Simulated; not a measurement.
## EuP

```
Eu P
1.0
     0.00000    2.95807    2.95807
     2.95807    0.00000    2.95807
     2.95807    2.95807    0.00000
Eu P
1 1
Direct
  0.00000 0.00000 0.00000
  0.50000 0.50000 0.50000
```

Atoms are numbered in the order listed.

The conventional cell has a = 5.916 Å, b = 5.916 Å, c = 5.916 Å, α = 90.00°, β = 90.00°, γ = 90.00°. Eu (atom 1) is surrounded by 6 P at 2.96 Å. P (atom 2) is surrounded by 6 Eu at 2.96 Å.

The cell is the one relaxed in the Materials Project (mp-20300), not relaxed further here; entries there can be hypothetical.

Where the f shell is localised, expect the real compound to differ from this run without U.

The magnetic state is the one reached from the start moments; no search over orders was made, so it needn't be the ground state.

No spin–orbit coupling, which matters for the heavy atoms here.

Levels of theory: DFT, PBEsol, all-electron LAPW, scalar-relativistic; DFT, PBEsol, PAW with the program's default frozen-core files, scalar-relativistic.

For LAPW: a Γ-centred 10×10×10 k mesh, Fermi–Dirac smearing of 0.05 eV, basis error target 0.25 meV/atom, spin-polarised from start moments Eu1 7 μB. PAW takes a cutoff of 420 eV at this cell (files made with PBE, cores remade for this functional). The runs share mesh, smearing and spin set-up. Values come from LAPW unless marked.

```yaml
Pressure_at_this_cell: -42.9 kbar
Band_gap: "none: bands cross the Fermi level, a metal"
Moment_of_the_cell: 6.23 μB
Moments_in_the_spheres: Eu1 6.47, P2 -0.20 μB
Density_of_states_at_the_Fermi_level_0.2_eV_bin: 3.43 states/eV per cell
Löwdin_charges_with_0.04_e_of_the_cell_spilling_out_of_the_atomic_basis_so_their_sizes_and_signs_hang_on_that_basis: Eu1 0.20, P2 -0.16 e
Bader_charges_from_the_PAW_run: Eu1 +1.45, P2 -1.45 e
Volume_per_atom: 25.88 Å³
```

Of two timed runs behind this (inputs of 2 atoms), the shorter took 18 s of wall time and the longer 75 s, on one thread (processor not recorded). The program was a development build.
